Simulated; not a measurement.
Crystal: NiS (Millerite).

```xyz
6
Lattice="4.8095 2.7768 1.0500 -4.8095 2.7768 1.0500 0.0000 -5.5535 1.0500" Properties=species:S:1:pos:R:3 pbc="T T T"
Ni    1.2670    0.7315    0.2772
Ni    0.0000   -1.4630    0.2772
Ni   -1.2670    0.7315    0.2772
S    -1.6218   -0.9363    1.9416
S     0.0000    1.8727    1.9416
S     1.6218   -0.9363    1.9416
```

Base run:

```yaml
Program: an electronic-structure code
Functional: PBE
Potentials_or_basis: built-in PAW
Cutoff: "420 eV (not typed: the program's choice for these potentials)"
k_mesh: 8 × 8 × 8
Occupations: fermi-dirac, width 0.05 eV
Spin: collinear spin, ferromagnetic start
Starting_moments: "[1.5, 1.5, 1.5, 0.0, 0.0, 0.0] μB"
Fixed_moment: 4.5 μB
```

Its results: pressure 7.0 GPa; site moments Ni +1.04; S +0.30 μB; largest force 0.348 eV/Å.

Q: After a change of settings the same cell gave: pressure 1.2 GPa; site moments Ni +0.54; S +0.13 μB; largest force 0.112 eV/Å. Which change was it?
A. fixed moment from 4.5 μB to 2.2 μB; moments at the start from [1.5, 1.5, 1.5, 0.0, 0.0, 0.0] to [0.73, 0.73, 0.73, 0.0, 0.0, 0.0]
B. fixed moment from 4.5 μB to 3 μB; moments at the start from [1.5, 1.5, 1.5, 0.0, 0.0, 0.0] to [1.0, 1.0, 1.0, 0.0, 0.0, 0.0]
C. fixed moment from 4.5 μB to 3.8 μB; moments at the start from [1.5, 1.5, 1.5, 0.0, 0.0, 0.0] to [1.27, 1.27, 1.27, 0.0, 0.0, 0.0]
D. fixed moment from 4.5 μB to 6 μB; moments at the start from [1.5, 1.5, 1.5, 0.0, 0.0, 0.0] to [2.0, 2.0, 2.0, 0.0, 0.0, 0.0]

A: A.

Caveats: the total moment is fixed, so each spin has its own Fermi level; the thresholds are loose for stress.

Cost: 7 timed runs behind this (PBE single point; inputs of 6 atoms) needed 36 to 50 s of wall time each (median 37 s), on 2 threads of Arm Neoverse V1. Launch command: `dft run input.yaml --threads 2 --pin off --max-ram 5632MiB --backend cpu --events-out ev --progress --plain --runs-dir out`. The hosts were shared, and the program was a development build.
